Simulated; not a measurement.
Structure relaxation of AgPt3

Method: DFT PBE, scalar-relativistic, plane waves, PAW. Cutoff 420 eV, Γ-centred k mesh, Gaussian smearing, no spin polarisation in the final step.

The start is a database structure of AgPt3, space group Pm-3m (No. 221).

```xyz
4
Lattice="3.9000 0.0000 0.0000 0.0000 3.9000 0.0000 0.0000 0.0000 3.9000" Properties=species:S:1:pos:R:3 pbc="T T T"
Ag    0.0000    0.0000    0.0000
Pt    0.0000    1.9500    1.9500
Pt    1.9500    0.0000    1.9500
Pt    1.9500    1.9500    0.0000
```

Steps on the 4×4×4 mesh (4 atoms). 5 of 5 steps are shown, and the free energy counts from the last. Trial steps that were taken back and renewals of the plane-wave basis can be among the rows.

| step | ΔF (meV/atom) | V (Å³/atom) | P (GPa) |
| --- | --- | --- | --- |
| 1 | 64.0 | 14.83 | 18.55 |
| 2 | 41.1 | 17.11 | -11.08 |
| 3 | 1.5 | 16.18 | -1.87 |
| 4 | 0.5 | 16.00 | 0.30 |
| 5 | 0.0 | 16.00 | 0.26 |

A final relaxation ran on a 12×12×12 mesh. The relaxed crystal, Pm-3m (No. 221):

```cif
data_structure
_symmetry_space_group_name_H-M 'Pm-3m'
_symmetry_Int_Tables_number 221
_cell_length_a 3.9989
_cell_length_b 3.9989
_cell_length_c 3.9989
_cell_angle_alpha 90.000
_cell_angle_beta 90.000
_cell_angle_gamma 90.000
_cell_volume 63.95
loop_
_atom_site_label
_atom_site_type_symbol
_atom_site_symmetry_multiplicity
_atom_site_Wyckoff_symbol
_atom_site_fract_x
_atom_site_fract_y
_atom_site_fract_z
_atom_site_occupancy
Ag1 Ag 1 a 0.00000 0.00000 0.00000 1
Pt1 Pt 3 c 0.00000 0.50000 0.50000 1
```

| Quantity | Value |
| --- | --- |
| Volume per atom | 15.99 Å³ |
| Density | 18.00 g/cm³ |
| Energy over the elements | 0.03 eV/atom |
| Gap on the 12×12×12 mesh | 0 eV (a metal) |

Formation energies are uncorrected and refer to the elements' standard structures at the same level.

The final run used a 12×12×12 mesh on its 4-atom cell and 0.10 eV smearing. For metals, differences of a few meV/atom aren't resolved. Spin–orbit coupling is left out.

A structure relaxed within its symmetry needn't be a true minimum.

Cost: 3 runs of about 1 core-minutes in all, on Arm Neoverse V1 (shared hosts).